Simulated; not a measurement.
¹⁷O NMR of the central transition in Mg3H2O4

Cell: a Materials Project structure (computed, not necessarily an observed phase), ions relaxed with PBE at fixed cell.

```cif
data_Mg3H2O4
_symmetry_space_group_name_H-M 'P-3m1'
_symmetry_Int_Tables_number 164
_cell_length_a 3.0303
_cell_length_b 3.0303
_cell_length_c 19.2025
_cell_angle_alpha 90.000
_cell_angle_beta 90.000
_cell_angle_gamma 120.000
loop_
_atom_site_label
_atom_site_type_symbol
_atom_site_symmetry_multiplicity
_atom_site_Wyckoff_symbol
_atom_site_fract_x
_atom_site_fract_y
_atom_site_fract_z
Mg1 Mg 2 d 0.6667 0.3333 0.2476
Mg2 Mg 2 d 0.3333 0.6667 0.3742
Mg5 Mg 2 c 0.0000 0.0000 0.8791
H7 H 2 d 0.3333 0.6667 0.9848
H9 H 2 d 0.6667 0.3333 0.4799
O11 O 2 d 0.3333 0.6667 0.9344
O12 O 2 c 0.0000 0.0000 0.6892
O13 O 2 d 0.6667 0.3333 0.4297
O16 O 2 d 0.3333 0.6667 0.1844
```

One atom of each set is listed.

Method: Kohn–Sham DFT, PBE, plane waves and PAW, scalar-relativistic, 420 eV cutoff, Γ-centred 8×8×1 k-points, Fermi–Dirac smearing 0.02 eV.

¹⁷O has I = 5/2 and Q = -25.58 mb (Pyykkö 2018); at 9.4 T its Larmor frequency is ν₀ = 54.3 MHz. Only the quadrupole interaction is simulated: positions count from each site's isotropic chemical shift, and J coupling is left out, as are shift anisotropy and dipolar coupling, which fast spinning averages.

(1) Give C_Q, η, the quadrupolar product P_Q = |C_Q|(1 + η²/3)^½, the second-order isotropic shift and the breadth of the pattern (fast magic-angle spinning) for each O site.

## Answers

(1) 

| site | first shell | C_Q (MHz) | η | P_Q (MHz) | δ_QIS (ppm) | breadth (kHz) |
| --- | --- | --- | --- | --- | --- | --- |
| O11 | 1 H at 0.97 Å, 3 Mg at 2.05 Å | -8.14 | 0.00 | 8.14 | -135 | 15.7 |
| O12 | 6 Mg at 2.13 Å | 0.486 | 0.00 | 0.486 | -0.480 | 0.0559 |
| O13 | 1 H at 0.97 Å, 3 Mg at 2.05 Å | -8.51 | 0.00 | 8.51 | -148 | 17.2 |
| O16 | 6 Mg at 2.13 Å | 0.481 | 0.00 | 0.481 | -0.472 | 0.0549 |

δ_QIS = −(ν_Q²/30ν₀²)[I(I+1) − 3/4](1 + η²/3) × 10⁶ ppm with ν_Q = 3|C_Q|/[2I(2I−1)]; it falls as 1/B₀² in ppm, and the breadth as 1/B₀ in kHz.

The broadest static pattern spans 42 kHz. The table holds for spinning faster than that; slower spinning leaves sidebands.

An axis of threefold or higher order runs through O11, O12, O13 and O16, so V_zz lies along it and η is zero.

At this cell the principal stresses reach 5 GPa in size with PBE, which can matter for small gradients.

Timing: the run behind this (18 atoms in its input) took 22 s (wall time) on one thread of Arm Neoverse V2. Launch command: `dft run input.yaml --threads 1 --pin off --max-ram 2560MiB --backend cpu --events-out ev --progress --plain --runs-dir out`. The host was shared, so the time is rough. The program was a development build.
